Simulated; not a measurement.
Set up this calculation, as the native input.

- Task: single point
- Functional: PBEsol
- Potentials or basis: built-in PAW
- Cutoff: 420 eV (not typed: the program's choice for these potentials)
- k mesh: 7 × 7 × 7
- Occupations: fermi-dirac, width 0.05 eV
- Spin: collinear spin, ferromagnetic start
- Starting moments: [0.0, 1.0, 1.0, 1.0] μB

Ni3Pt:

```xyz
4
Lattice="3.6246 0.0000 0.0000 0.0000 3.6246 0.0000 0.0000 0.0000 3.6246" Properties=species:S:1:pos:R:3 pbc="T T T"
Pt    0.0328    0.0683    0.0637
Ni    1.8469    1.8556    0.0238
Ni   -0.0052    1.8298    1.8024
Ni    1.8830   -0.0142    1.8568
```

The cell comes from a database or a generator and needn't be the stable form of this composition.

The cell isn't the ideal one: atoms moved at random, drawn with an rms of 0.05 Å.

One way to write it, as run:

input.yaml

```yaml
crystal:
  lattice:
    - [3.62456679, 0.0, 0.0]
    - [0.0, 3.62456679, 0.0]
    - [0.0, 0.0, 3.62456679]
  atoms:
    - { symbol: Pt, position: [0.009041, 0.018842, 0.017561] }
    - { symbol: Ni, position: [0.509548, 0.511962, 0.006566], spin: 1.0 }
    - { symbol: Ni, position: [-0.001445, 0.504841, 0.497265], spin: 1.0 }
    - { symbol: Ni, position: [0.519502, -0.00391, 0.512277], spin: 1.0 }
hamiltonian:
  xc: pbesol
  pseudopotentials: { kind: paw }
magnetization:
  spin_polarized: true
kpoints:
  mp_grid: { grid: [7, 7, 7] }
scf:
  occupations: { method: fermi_dirac, width: 0.05 }
output:
  forces: true
  stress: true
  eigenvalues: true
```

Potentials or basis: built-in PAW.

The run is started by

```bash
$ dft run input.yaml --threads 2 --pin off --max-ram 5632MiB --backend cpu --events-out ev --progress --plain --runs-dir out
```

Results of the run:

The pressure is -4.3 GPa and the largest force is 0.846 eV/Å. The band gap on the k mesh is none (metal or under the smearing width) and the net moment is 2.09 μB per cell. The absolute moment is 2.35 μB per cell and the site moments are Pt +0.29; Ni +0.64 μB.

Caveat: the PAW data sets come from PBE, with cores solved anew for the run's functional, which leaves a small shift of forces and pressure.

Run time: 81 s on 2 threads of Arm Neoverse V1 (shared host), peak memory 0.78 GiB.
